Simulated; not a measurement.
# W$_{2}$N: generalised stacking fault

These are results of an electronic-structure code, DFT PBEsol, scalar-relativistic, plane waves, PAW, not measurements. Cutoff 420 eV, Γ-centred 16×16×3 k-points, Gaussian smearing of 0.15 eV. Spin–orbit coupling is left out, which can shift energies with elements as heavy as these. No spin polarisation. Energies are free energies at this smearing, counted from the undisturbed cell; pressure is positive in compression.

Reference structure (relaxed at this level; with this scan's settings it stands at 0.1 GPa; it needn't be the usual structure):

```
W N
1.0
    -2.80246    0.00000    0.00000
    -1.40123   -2.42701    0.00000
     0.00000    0.00000   17.45168
W N
6 3
Direct
  0.00000 0.00000 0.73588
  0.00000 0.00000 0.58402
  0.33333 0.33333 0.92247
  0.66667 0.66667 0.39743
  0.33333 0.33333 0.07756
  0.66667 0.66667 0.24234
  0.00000 0.00000 0.15995
  0.33333 0.33333 0.81063
  0.66667 0.66667 0.50927
```

The cut lies on the cell's a–b face, a (0 0 1) plane (indices in the standard cell, whose axes needn't be the Cartesian ones shown) of area 6.80 Å², between layers 2.71 Å apart. Vector c is tilted by f times 1·a + 1·b (length 4.854 Å) with the atoms' Cartesian places fixed: one unrelaxed fault a cell. The cell is metallic on the mesh throughout.

| f | γ (mJ/m²) |
| --- | --- |
| 0.0000 | 0 |
| 0.0833 | -745 |
| 0.1667 | -1998 |
| 0.2500 | -2765 |
| 0.3333 | -2980 |
| 0.5000 | -2524 |
| 0.6667 | -2512 |
| 0.8333 | -1731 |

(1) Predict the shear traction, the slope of γ along the slip (GPa) at each point.

## Answers

(1)
```tsv
f	shear traction, the slope of γ along the slip (GPa)
0.0000	0.0
0.0833	-31.1
0.1667	-26.6
0.2500	-11.4
0.3333	0.0
0.5000	5.8
0.6667	0.0
0.8333	22.5
```

Cost: 8 runs of about 11 core-minutes in all, on Intel Xeon Platinum 8488C (Sapphire Rapids) (shared hosts).